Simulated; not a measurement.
Input and command of a plane-wave DFT calculation:

```yaml
crystal:
  lattice:
    - [-7.9694379221, 2.7606942778, 0.0]
    - [1.5938875844, -8.2820828333, 0.0]
    - [0.0, 0.0, 14.8712780525]
  atoms:
    - { symbol: Mo, position: [0.5238095238, 0.619047619, 0.25], spin: 2.0 }
    - { symbol: W, position: [0.6659177559, 0.3326659137, 0.25] }
    - { symbol: W, position: [0.8101912291, 0.0475375564, 0.25] }
    - { symbol: W, position: [0.0953195864, 0.476939387, 0.25] }
    - { symbol: W, position: [0.2388440939, 0.1908034878, 0.25] }
    - { symbol: W, position: [0.3805308225, 0.904013049, 0.25] }
    - { symbol: W, position: [0.9520536551, 0.7623263204, 0.25] }
    - { symbol: W, position: [0.33333578, 0.6666653105, 0.75] }
    - { symbol: W, position: [0.4761918324, 0.3809561838, 0.75] }
    - { symbol: W, position: [0.619047331, 0.095238122, 0.75] }
    - { symbol: W, position: [0.9047622196, 0.5238098119, 0.75] }
    - { symbol: W, position: [0.0476190209, 0.2380949233, 0.75] }
    - { symbol: W, position: [0.1904761905, 0.9523809524, 0.75] }
    - { symbol: W, position: [0.7619009591, 0.8095213629, 0.75] }
    - { symbol: S, position: [0.5238095238, 0.619047619, 0.6443478333] }
    - { symbol: S, position: [0.6666664342, 0.3333331566, 0.6443488765] }
    - { symbol: S, position: [0.8095239863, 0.0476189919, 0.6443488765] }
    - { symbol: S, position: [0.0952381509, 0.4761907086, 0.6443488765] }
    - { symbol: S, position: [0.2380963952, 0.190476328, 0.6443490948] }
    - { symbol: S, position: [0.3809513614, 0.9047607476, 0.6443490948] }
    - { symbol: S, position: [0.9523808148, 0.7619057815, 0.6443490948] }
    - { symbol: S, position: [0.3330316702, 0.6665873429, 0.1444724793] }
    - { symbol: S, position: [0.4762697999, 0.3807300416, 0.1444724793] }
    - { symbol: S, position: [0.6190301071, 0.0945701668, 0.1444609091] }
    - { symbol: S, position: [0.9041114883, 0.5238270358, 0.1444609091] }
    - { symbol: S, position: [0.0482869761, 0.2387456546, 0.1444609091] }
    - { symbol: S, position: [0.1904761905, 0.9523809524, 0.1443883661] }
    - { symbol: S, position: [0.7621271013, 0.8098254726, 0.1444724793] }
    - { symbol: S, position: [0.5238095238, 0.619047619, 0.8556521667] }
    - { symbol: S, position: [0.6666664342, 0.3333331566, 0.8556511235] }
    - { symbol: S, position: [0.8095239863, 0.0476189919, 0.8556511235] }
    - { symbol: S, position: [0.0952381509, 0.4761907086, 0.8556511235] }
    - { symbol: S, position: [0.2380963952, 0.190476328, 0.8556509052] }
    - { symbol: S, position: [0.3809513614, 0.9047607476, 0.8556509052] }
    - { symbol: S, position: [0.9523808148, 0.7619057815, 0.8556509052] }
    - { symbol: S, position: [0.3330316702, 0.6665873429, 0.3555275207] }
    - { symbol: S, position: [0.4762697999, 0.3807300416, 0.3555275207] }
    - { symbol: S, position: [0.6190301071, 0.0945701668, 0.3555390909] }
    - { symbol: S, position: [0.9041114883, 0.5238270358, 0.3555390909] }
    - { symbol: S, position: [0.0482869761, 0.2387456546, 0.3555390909] }
    - { symbol: S, position: [0.1904761905, 0.9523809524, 0.3556116339] }
    - { symbol: S, position: [0.7621271013, 0.8098254726, 0.3555275207] }
  host:
    lattice:
      - [3.1877751688, 0.0, 0.0]
      - [-1.5938875844, 2.7606942778, 0.0]
      - [0.0, 0.0, 14.8712780525]
    atoms:
      - { symbol: W, position: [0.3333333333, 0.6666666667, 0.25] }
      - { symbol: W, position: [0.6666666667, 0.3333333333, 0.75] }
      - { symbol: S, position: [0.3333333333, 0.6666666667, 0.6443541037] }
      - { symbol: S, position: [0.6666666667, 0.3333333333, 0.1443541037] }
      - { symbol: S, position: [0.3333333333, 0.6666666667, 0.8556458963] }
      - { symbol: S, position: [0.6666666667, 0.3333333333, 0.3556458963] }
basis:
  ecutwfc: 420
  xc_grid: 2
kpoints:
  mp_grid: { grid: [2, 2, 2], shift: [0.0, 0.0, 0.0] }
hamiltonian:
  xc: pbe
scf:
  occupations: { method: gaussian, width: 0.01 }
output:
  forces: true
  stress: false
  eigenvalues: true
  populations: true
  charged_corrections:
    defect_position: [0.52380952, 0.61904762, 0.25]
    epsilon: [[11.6517, 0.0, 0.0], [0.0, 11.6517, 0.0], [0.0, 0.0, 3.2466]]
  write_density: true
  write_potential: true
  elf: true
  volumetric_format: npy
magnetization:
  spin_polarized: true
relax:
  adjacent_minimum: "off"
  f_tol: 0.025
  max_steps: 45
```

```bash
dft run input.yaml --threads 4 --pin off --max-ram 6144MiB --backend cpu --events-out ev --progress --plain --runs-dir out
```

Processor: Arm Neoverse V1, 4 threads, on a host shared with other jobs.

**Question.** How long does it run, and how much memory does it take?

**Answer.** About 110 s on 4 threads of Arm Neoverse V1, with other jobs on the host, peak memory 4.2 GiB. It solves 225 bands at 4 k points (the mesh reduced by the symmetry that the task leaves, which can be less than the crystal's) with about 17959 plane waves, in 16 SCF iterations over 2 ionic steps.
